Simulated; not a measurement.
# EuCd2Sb2 (P-3m1): notebook, part 2 of 3

Earlier steps stand in the parts before.

### 3 Relaxation of cell and atoms, PBEsol, collinear spin, ferromagnetic start, target pressure 2 GPa, at which the enthalpy is minimised

input.yaml

```yaml
crystal:
  lattice:
    - [4.7439215846, 0.0, 0.0]
    - [-2.3719607923, 4.1083566058, 0.0]
    - [0.0, 0.0, 7.70451817]
  atoms:
    - { symbol: Eu, position: [0.0, 0.0, 0.0], spin: 7.0 }
    - { symbol: Sb, position: [0.3333333333, 0.6666666667, 0.24558791] }
    - { symbol: Sb, position: [0.6666666667, 0.3333333333, 0.75441209] }
    - { symbol: Cd, position: [0.3333333333, 0.6666666667, 0.63469581] }
    - { symbol: Cd, position: [0.6666666667, 0.3333333333, 0.36530419] }
hamiltonian:
  xc: pbesol
  pseudopotentials: { kind: paw }
magnetization:
  spin_polarized: true
kpoints:
  mp_grid: { grid: [7, 7, 4] }
scf:
  occupations: { method: fermi_dirac, width: 0.05 }
output:
  forces: true
  stress: true
  eigenvalues: true
relax:
  f_tol: 0.01
  max_steps: 40
  cell: { stress_tol: 0.05, p_target: 2.0 }
```

Potentials or basis: built-in PAW.

On the command line:

```sh
$ dft run input.yaml --threads 2 --pin off --max-ram 5632MiB --backend cpu --events-out ev --progress --plain --runs-dir out
```

The log of the run:

```text
Warning: RAYON_NUM_THREADS=2 ignored (pool sized by the plan → 2); use --threads N
Engine: dft, aarch64-unknown-linux-gnu
Pseudopotentials: kind: paw
Pseudopotential: Eu, paw, valence charge 17, recommended cutoff 420 eV (normal), Eu.paw
Pseudopotential: Sb, paw, valence charge 15, recommended cutoff 420 eV (normal), Sb.paw
Pseudopotential: Cd, paw, valence charge 20, recommended cutoff 420 eV (normal), Cd.paw
Functional definition: PBEsol
  exchange = pbesol_x
  correlation = pbesol_c
Crystal: 5 atoms, lattice volume = 150.159 Å³
Basis set: ecut = 420 eV, 2875 PW (Γ), exchange–correlation on 64×64×108 points (8 copies of the dense FFT grid, shifted against one another)
Bands: 57, of which v1, the nominal top of the filled ones, is band 44 counted from 1 (43 counted from 0)
Symmetry: 12 space group operations
Space group: P-3m1 (ITA 164), of the structure as read, at distance tolerance 5.3e-5 Å
Magnetic group: BNS 164.85 (UNI 1315), of the structure as read, at distance tolerance 5.3e-5 Å
k-points: 28 of 196
Non-local potential: Eu, projectors of the file, l = 0: 3, l = 1: 2, l = 2: 2, l = 3: 3
Non-local potential: Sb, projectors of the file, l = 0: 2, l = 1: 2, l = 2: 2, l = 3: 2
Non-local potential: Cd, projectors of the file, l = 0: 3, l = 1: 2, l = 2: 2, l = 3: 1
[... 145 lines left out ...]
  E_closure    = 0.000000  (closes the sum)
  Σ components = -37851.181211   (vs F -37851.181211, Δ=0.00e0)
--- Forces (eV/Å), atoms counted from 1 ---
  atom   1  Eu     0.00000000    -0.00000000     0.00000000
  atom   2  Sb     0.00000000    -0.00000000     0.00057131
  atom   3  Sb    -0.00000000     0.00000000    -0.00057131
  atom   4  Cd    -0.00000000    -0.00000000     0.00219909
  atom   5  Cd     0.00000000     0.00000000    -0.00219909
  max |Σ_I F_I| component: 9.25e-18 eV/Å
--- Stress (GPa, compression-positive) ---
        1.998462       0.000000       0.000000
       -0.000000       1.998462      -0.000000
        0.000000      -0.000000       1.997687
  P = ⅓ Tr σ = 1.9982 GPa (19.982 kbar)
--- Band table (eV; the first three rows and the last of 56) ---
  k-point 0 ↑: bands = ["-91.2601", "-91.2597", "-52.3522", "-52.3522", "-52.3492", "-52.3492", "-52.3413", "-52.3379", "-29.4864", "-16.9242", "-16.9242", "-16.9226", "-16.9226", "-16.9003", "-16.8999", "-16.8952", "-16.8952", "-16.8928", "-16.8928", "-8.3636", "-8.2713", "-8.2713", "0.8608", "1.4647", "2.4527", "2.4527", "2.4729", "2.4729", "2.7141", "2.7141", "2.8123", "2.9532", "2.9532", "3.4163", "6.4903", "9.8012", "9.8012", "10.8007", "11.0867", "11.0867", "11.5645", "11.6054", "11.6054", "11.6444", "11.9529", "12.2790", "12.2790", "12.4175", "12.4703", "13.1205", "13.1658", "13.1658", "14.4815", "14.4815", "15.3067", "15.3067", "16.6932"]
  k-point 1 ↑: bands = ["-91.2601", "-91.2597", "-52.3522", "-52.3522", "-52.3492", "-52.3492", "-52.3413", "-52.3379", "-29.4864", "-16.9245", "-16.9245", "-16.9224", "-16.9224", "-16.9002", "-16.9000", "-16.8951", "-16.8951", "-16.8930", "-16.8930", "-8.3640", "-8.2713", "-8.2713", "0.9717", "1.4302", "2.4484", "2.4484", "2.4760", "2.4760", "2.7178", "2.7178", "2.8107", "2.9497", "2.9497", "3.1180", "7.0851", "9.9380", "9.9380", "10.2615", "10.9225", "10.9225", "11.4701", "11.6062", "11.6062", "11.6444", "11.6851", "11.8865", "12.0424", "12.0424", "13.0136", "13.2240", "13.2240", "14.1355", "14.7600", "14.7600", "15.7131", "15.7131", "15.8187"]
  k-point 2 ↑: bands = ["-91.2601", "-91.2597", "-52.3522", "-52.3522", "-52.3492", "-52.3492", "-52.3413", "-52.3379", "-29.4864", "-16.9246", "-16.9246", "-16.9222", "-16.9222", "-16.9001", "-16.9001", "-16.8949", "-16.8949", "-16.8931", "-16.8931", "-8.3643", "-8.2713", "-8.2713", "1.1469", "1.3407", "2.4444", "2.4444", "2.4790", "2.4790", "2.7214", "2.7214", "2.8289", "2.8336", "2.9461", "2.9461", "7.9031", "9.3799", "10.1675", "10.1675", "10.6456", "10.6456", "11.5064", "11.6067", "11.6067", "11.6444", "11.6783", "11.6952", "11.9078", "11.9078", "13.0911", "13.1783", "13.1783", "14.9117", "15.3742", "15.3742", "15.8812", "15.8812", "15.9912"]
  k-point 27 ↓: bands = ["-91.2593", "-91.2592", "-52.3524", "-52.3511", "-52.3505", "-52.3487", "-52.3377", "-52.3371", "-26.4323", "-16.9285", "-16.9279", "-16.9277", "-16.9258", "-16.9048", "-16.9047", "-16.8999", "-16.8996", "-16.8993", "-16.8987", "-6.1198", "-6.0788", "-6.0665", "1.4801", "1.5012", "2.5312", "2.6057", "2.6236", "2.6728", "2.6981", "2.7303", "2.7613", "2.8916", "3.5096", "3.7201", "6.6987", "6.7937", "8.4770", "8.9678", "9.8615", "10.2164", "13.2377", "13.2479", "14.5544", "14.9481", "15.0211", "15.4861", "15.7838", "16.1373", "16.2483", "16.2487", "16.3250", "16.3570", "16.5234", "16.5638", "17.2232", "17.6081", "17.9191"]
--- Relaxed structure (5 steps of the walk, 5 accepted, 1 SCFs on fresh bases) ---
  F+E_penalty+E_count = -37851.18121066 eV   max|allowed force component| = 2.199e-3 eV/Å   (the final SCF, on the basis selected at the relaxed cell)
  cell:  # Å, volume = 136.5141 Å³
    - [4.646541866400051, 6.302783336727193e-33, -4.4329491183529264e-17]
    - [-2.3232709332000256, 4.024023296050404, 2.2164745591764632e-17]
    - [-7.199473351332601e-17, 9.119557180331336e-33, 7.301078546327577]
  atoms:
    - { symbol: Eu, position: [-1.4892814794407222e-34, -1.1719588446037324e-34, 2.927036407741834e-19] }
    - { symbol: Sb, position: [0.3333333333333333, 0.6666666666666666, 0.23747931205460396] }
    - { symbol: Sb, position: [0.6666666666666666, 0.3333333333333333, 0.762520687945396] }
    - { symbol: Cd, position: [0.3333333333333333, 0.6666666666666666, 0.6375850952225012] }
    - { symbol: Cd, position: [0.6666666666666666, 0.3333333333333333, 0.3624149047774986] }
```

It took 1.7 min on 2 threads of Arm Neoverse V2, shared host; peak memory 0.7 GiB.

What came out:

```
Free energy                                            : -37851.1812 eV
Relaxed volume                                         : 27.30 Å³/atom
Relaxed cell                                           : a = 4.647 Å, b = 4.647 Å, c = 7.301 Å, α = 90.00°, β = 90.00°, γ = 120.00°
Space group after relaxing (to 0.05 Å)                 : P-3m1 (No. 164)
Energy change on relaxing (the enthalpy is what falls) : -5.5 meV/atom
Ionic steps                                            : 6
Pressure after relaxing                                : 2.0 GPa
Band gap on the k mesh                                 : none (metal or under the smearing width)
Net moment                                             : 6.96 μB per cell
Absolute moment                                        : 7.12 μB per cell
Site moments                                           : Eu +6.80; Sb -0.02; Cd +0.00 μB
```

Forces on the atoms (eV/Å):
```
Eu   0.000  0.000  0.000
Sb   0.000  0.000  0.001
Sb   0.000  0.000 -0.001
Cd   0.000  0.000  0.002
Cd   0.000  0.000 -0.002
```

The path:
| step | energy change (eV) | largest force (eV/Å) | volume (Å³) |
| --- | --- | --- | --- |
| 1 | 0.0000 | 0.0179 | 150.16 |
| 2 | 0.0421 | 0.1509 | 132.81 |
| 3 | -0.0376 | 0.0503 | 137.10 |
| 4 | -0.0329 | 0.0050 | 136.62 |
| 5 | -0.0316 | 0.0022 | 136.51 |
| 6 | -0.0274 | 0.0022 | 136.51 |

Final structure:
```cif
data_structure
_symmetry_space_group_name_H-M 'P 1'
_symmetry_Int_Tables_number 1
_cell_length_a 4.6465
_cell_length_b 4.6465
_cell_length_c 7.3011
_cell_angle_alpha 90.000
_cell_angle_beta 90.000
_cell_angle_gamma 120.000
_cell_volume 136.51
loop_
_atom_site_label
_atom_site_type_symbol
_atom_site_fract_x
_atom_site_fract_y
_atom_site_fract_z
_atom_site_occupancy
Eu1 Eu 0.00000 0.00000 0.00000 1
Sb1 Sb 0.33333 0.66667 0.23748 1
Sb2 Sb 0.66667 0.33333 0.76252 1
Cd1 Cd 0.33333 0.66667 0.63759 1
Cd2 Cd 0.66667 0.33333 0.36241 1
```

Caveat: the plane-wave basis is chosen anew once the cell has moved, so the energies of steps on either side of that aren't comparable; spin-orbit coupling is left out, which moves the levels of the heavy elements; a cell with one magnetic atom can't hold antiferromagnetic order, which such compounds often take; without U or exact exchange the f levels are misplaced, which can close gaps and shift moments and volumes; the PAW data sets come from PBE, with cores solved anew for the run's functional, which leaves a small shift of forces and pressure. The state reached can hang on the start; a lower one may exist.

(Continued in part 3 of 3.)
